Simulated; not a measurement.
The system is TiGeSb.

```
CELL_PARAMETERS angstrom
3.70220 0.00000 0.00000
0.00000 3.70220 0.00000
0.00000 0.00000 8.21370
ATOMIC_POSITIONS crystal
Sb 0.00000 0.50000 0.38444
Sb 0.50000 0.00000 0.61556
Ge 0.50000 0.50000 0.00000
Ge 0.00000 0.00000 0.00000
Ti 0.00000 0.50000 0.75125
Ti 0.50000 0.00000 0.24875
```

Base run:

```yaml
Program: an electronic-structure code
Functional: r2SCAN
Potentials_or_basis: built-in PAW
Cutoff: "500 eV (not typed: the program's choice for these potentials)"
k_mesh: 7 × 7 × 4
Occupations: fermi-dirac, width 0.05 eV
Spin: no spin polarisation
Hubbard_terms: Ti d U = 1 eV
```

Its results: band gap on the k mesh none (metal or under the smearing width); pressure 1.0 GPa; largest force 0.121 eV/Å.

Question: The run is repeated on the same cell with these changes: hubbard terms from Ti d U = 1 eV to Ti d U = 3 eV. What comes out?

Answer: Band gap on the k mesh none (metal or under the smearing width); pressure 2.5 GPa; largest force 0.163 eV/Å.

Caveats: spin-orbit coupling is left out, which moves the levels of the heavy elements; U without spin polarisation on a metal has little footing; the PAW data sets come from PBE, with cores solved anew for the run's functional, which leaves a small shift of forces and pressure; the U is typed as a test and isn't derived for this compound.

Of two timed runs behind this (r2SCAN+U band structure; inputs of 6 atoms), the shorter took 36 s of wall time and the longer 40 s, on 2 threads of Arm Neoverse V1. Launch command: `dft run input.yaml --threads 2 --pin off --max-ram 5632MiB --backend cpu --events-out ev --progress --plain --runs-dir out`. The hosts were shared, so the times are rough. The program was a development build.
